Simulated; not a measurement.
CaCl2 (started from an entry of an open crystallographic database), relaxed with r2SCAN in a PAW code. It is orthorhombic, Pnnm (No. 58); a = 6.247 Å, b = 6.492 Å, c = 4.153 Å in the conventional setting, 28.07 Å³ an atom. Around Ca lie 6 Cl at 2.74–2.75 Å; around Cl lie 3 Ca at 2.74–2.75 Å.

The axes x, y and z are those of this cell:
```
Ca Cl
1.0
     6.24700    0.00000    0.00000
     0.00000    6.49208    0.00000
     0.00000    0.00000    4.15322
Ca Cl
2 4
Direct
  0.00000 0.00000 0.00000
  0.50000 0.50000 0.50000
  0.27218 0.33246 0.00000
  0.72782 0.66754 0.00000
  0.77218 0.16754 0.50000
  0.22782 0.83246 0.50000
```

Unstrained: PBE gives a direct gap of 5.442 eV at Γ. The r2SCAN gap is direct at Γ: 6.025 eV. The HSE06 gap is direct at Γ: 7.034 eV. Meshes: PBE 4×4×6, r2SCAN 4×4×6, HSE06 2×2×4. Strains are changes of length per length. After each strain the atoms were relaxed again with r2SCAN in this cell and within any symmetry left, so distortions that break it or need a larger cell weren't tested; points keep the names that they have in the unstrained zone. No spin polarisation and no zero-point or thermal motion.

(1) Apply uniaxial -3.98 % along z, other directions held. How far does the gap move, against the unstrained cell?

(2) Apply epitaxial +3.89 % in the xy plane, free normal strain -2.38 %. How far does the gap move, against the unstrained cell?

(3) Estimate what uniaxial -5.29 % along x, other directions held does to the gap.

(4) Order the strained cells by their HSE06 gap, smallest first.
A. uniaxial -3.98 % along z, other directions held
B. epitaxial +3.89 % in the xy plane
C. uniaxial -5.29 % along x, other directions held

Answers

(1) PBE: the gap goes from 5.442 to 5.414 eV (-0.028 eV). r2SCAN: the gap goes from 6.025 to 6.001 eV (-0.024 eV). HSE06: the gap goes from 7.034 to 7.000 eV (-0.034 eV). The r2SCAN energy rises by 7.6 meV an atom.

(2) PBE: the gap goes from 5.442 to 5.246 eV (-0.196 eV). r2SCAN: the gap goes from 6.025 to 5.841 eV (-0.184 eV). HSE06: the gap goes from 7.034 to 6.833 eV (-0.201 eV). The r2SCAN energy rises by 11.6 meV an atom.

(3) PBE: the gap goes from 5.442 to 5.369 eV (-0.073 eV). r2SCAN: the gap goes from 6.025 to 5.940 eV (-0.085 eV). HSE06: the gap goes from 7.034 to 6.917 eV (-0.116 eV). The r2SCAN energy rises by 8.7 meV an atom.

(4) B (6.83 eV), C (6.92 eV), A (7.00 eV).

The meshes of the hybrids are coarse, so their gaps aren't converged to the digits shown.

Wall time of the runs with 6 atoms in the input: PBE single point (4 runs), 3.5 to 4.3 s each; r2SCAN single point (4 runs), 7.3 to 9.1 s each; HSE06 single point (4 runs), 39 to 46 s each. They ran on 4 threads of Arm Neoverse V1. Launch command: `dft run input.yaml --threads 4 --pin off --max-ram 4608MiB --backend cpu --events-out ev --progress --plain --runs-dir out`. Each time covers all that its run computed. The hosts were shared, and the program was a development build.
